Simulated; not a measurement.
Crystal: LaN.

```xyz
4
Lattice="4.1362 0.0000 0.0000 -2.0681 3.5821 0.0000 0.0000 0.0000 5.9226" Properties=species:S:1:pos:R:3 pbc="T T T"
La    2.0681    1.1940    2.9468
La    0.0000    2.3880    5.9081
N     2.0681    1.1940    5.4041
N     0.0000    2.3880    2.4428
```

The cell comes from a database or a generator and needn't be the stable form of this composition.

Base run:

| Quantity | Value |
| --- | --- |
| Program | unnamed code |
| Functional | LDA |
| Potentials or basis | built-in PAW |
| Cutoff | 420 eV (not typed: the program's choice for these potentials) |
| k mesh | 8 × 8 × 5 |
| Occupations | fermi-dirac, width 0.05 eV |
| Spin | no spin polarisation |

Its results: band gap on the k mesh 0.99 eV, indirect (least direct gap 1.47 eV); pressure -4.6 GPa; largest force 0.041 eV/Å.

Q: The run is repeated on the same cell with these changes: functional from LDA to r2SCAN; cutoff from 420 eV (not typed: the program's choice for these potentials) to 500 eV (not typed: the program's choice for these potentials). What comes out?

A: Band gap on the k mesh 1.45 eV, indirect (least direct gap 1.93 eV); pressure 0.2 GPa; largest force 0.023 eV/Å.

r2SCAN gives the wider gap, since meta-GGAs in the generalised Kohn-Sham scheme recover part of the derivative discontinuity.

Caveats: spin-orbit coupling is left out, which moves the levels of the heavy elements; the PAW data sets come from PBE, with cores solved anew for the run's functional, which leaves a small shift of forces and pressure; the magnetic or orbital state may not be the lowest (some runs).

Wall-clock times with 4 atoms in the input: LDA band structure, 17 s; r2SCAN band structure, 26 s. They ran on 2 threads of Arm Neoverse V1. Launch command: `dft run input.yaml --threads 2 --pin off --max-ram 5632MiB --backend cpu --events-out ev --progress --plain --runs-dir out`. This isn't a like-for-like benchmark. The hosts were shared, and the program was a development build.
